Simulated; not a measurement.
# Strain and the gap of HgO (P3_221)

HgO (P3_221) from a database of computed structures, relaxed with r2SCAN+rVV10 in a PAW code. The symmetry is P3_221 (No. 154, trigonal); a = 3.567 Å, c = 8.743 Å in the conventional setting, 16.06 Å³ an atom. Hg is surrounded by 2 O at 2.04 Å; O is surrounded by 2 Hg at 2.04 Å.

The axes x, y and z are those of this cell:
```
CELL_PARAMETERS angstrom
3.56696 0.00000 0.00000
-1.78348 3.08908 0.00000
0.00000 0.00000 8.74301
ATOMIC_POSITIONS crystal
Hg 0.75841 0.75841 0.00000
Hg 0.24159 0.00000 0.66667
Hg 0.00000 0.24159 0.33333
O 0.46209 0.46209 0.50000
O 0.53791 0.00000 0.16667
O 0.00000 0.53791 0.83333
```

Unstrained: The HSE06 gap is indirect, 2.429 eV (k = (0, 0.203, -0.396) to Γ), below the direct gap of 2.616 eV at Γ–A (0.20 of the way from Γ). Meshes: HSE06 6×6×2. Strains are changes of length per length. After each strain the atoms were relaxed again with r2SCAN+rVV10 in this cell and within any symmetry left, so distortions that break it or need a larger cell weren't tested; points keep the names that they have in the unstrained zone. Calculated for a static, non-magnetic cell.

Changes of the least gap in eV (an overlap counts as a negative gap):
```
                          strain  volume change (%)  space group   HSE06
isotropic +2.3 % on every length               +7.1       P3_221  +0.252
        uniaxial -0.58 % along z               -0.6       P3_221  -0.032
         uniaxial +4.0 % along y               +4.0           C2  +0.133
```

Isotropic +2.3 % on every length. HSE06: the gap goes from 2.429 to 2.681 eV (+0.252 eV); the edges go from (0, 0.203, -0.396) → Γ to (0, 0.193, -0.411) → Γ.

Uniaxial -0.58 % along z, other directions held. HSE06: the gap goes from 2.429 to 2.397 eV (-0.032 eV); the edges go from (0, 0.203, -0.396) → Γ to (0, 0.203, -0.391) → Γ.

Uniaxial +4.0 % along y, other directions held. HSE06: the gap goes from 2.429 to 2.562 eV (+0.133 eV); the edges go from (0, 0.203, -0.396) → Γ to (0, 0.198, -0.417) → Γ.

Spin-orbit coupling is left out; in compounds of Pb, Bi, Tl or Hg it can lower a gap by up to about 1 eV, split its edges or invert the bands.

Where an edge lies off the special points, it is a point of the mesh or the k point where a search put PBE's edge or least direct gap, reused for the other functionals, whose own edges may lie a little apart.

Coordinates of k points refer to the reciprocal vectors of the primitive cell of the runs.

The meshes of the hybrids are coarse, so their gaps aren't converged to the digits shown.

Run times: 4 timed runs behind this (HSE06 single point; inputs of 6 atoms) needed 72 s to 1.8 min of wall time each, on 4 threads of Arm Neoverse V2. Launch command: `dft run input.yaml --threads 4 --pin off --max-ram 4608MiB --backend cpu --events-out ev --progress --plain --runs-dir out`. The hosts were shared, so the times are rough. The program was a development build.
